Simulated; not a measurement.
A plane-wave DFT run (scalar-relativistic PAW potentials unless the input names others): input and command.

```yaml
crystal:
  lattice:
    - [2.5115635512, 0.0, 0.0]
    - [-1.2557817756, 2.1750778385, 0.0]
    - [0.0, 0.0, 8.3607135973]
  atoms:
    - { symbol: Xx, position: [0.3333333333, 0.6666666667, 0.0313659012] }
    - { symbol: C, position: [0.3333333333, 0.6666666667, 0.5313659012] }
    - { symbol: C, position: [0.7084732934, 0.3333333333, 0.2813659012] }
    - { symbol: C, position: [0.6248600399, 0.3333333333, 0.7813659012] }
    - { symbol: C, position: [0.3742789654, 0.6666666667, 0.2186340988] }
    - { symbol: C, position: [0.2923877013, 0.6666666667, 0.7186340988] }
    - { symbol: C, position: [0.6751075942, 0.3333333333, 0.4686340988] }
    - { symbol: C, position: [0.6582257391, 0.3333333333, 0.9686340988] }
basis:
  ecutwfc: 420
kpoints:
  mp_grid: { grid: [12, 12, 4] }
hamiltonian:
  xc: pbe
scf:
  occupations: { method: gaussian, width: 0.05 }
  max_iter: 100
output:
  forces: true
  eigenvalues: true
  stress: true
```

```bash
dft run input.yaml --threads 2 --pin off --max-ram 5120MiB --backend cpu --events-out ev --progress --plain --runs-dir out
```

Task: What is wrong with this input?

Result: The program refuses it, because of an unknown element (crystal.atoms[0].symbol: "C" → "Xx"). With the sound run's settings it is accepted.

Abridged log:
```
Error: YAML parse error: error: line 7 column 17: `Xx` is not an element symbol (H … Og, case-exact)
 --> <input>:7:17
  |
5 |     - [0.0, 0.0, 8.3607135973]
6 |   atoms:
7 |     - { symbol: Xx, position: [0.3333333333, 0.6666666667, 0.0313659012] }
  |                 ^ `Xx` is not an element symbol (H … Og, case-exact)
8 |     - { symbol: C, position: [0.3333333333, 0.6666666667, 0.5313659012] }
9 |     - { symbol: C, position: [0.7084732934, 0.3333333333, 0.2813659012] }
  |
```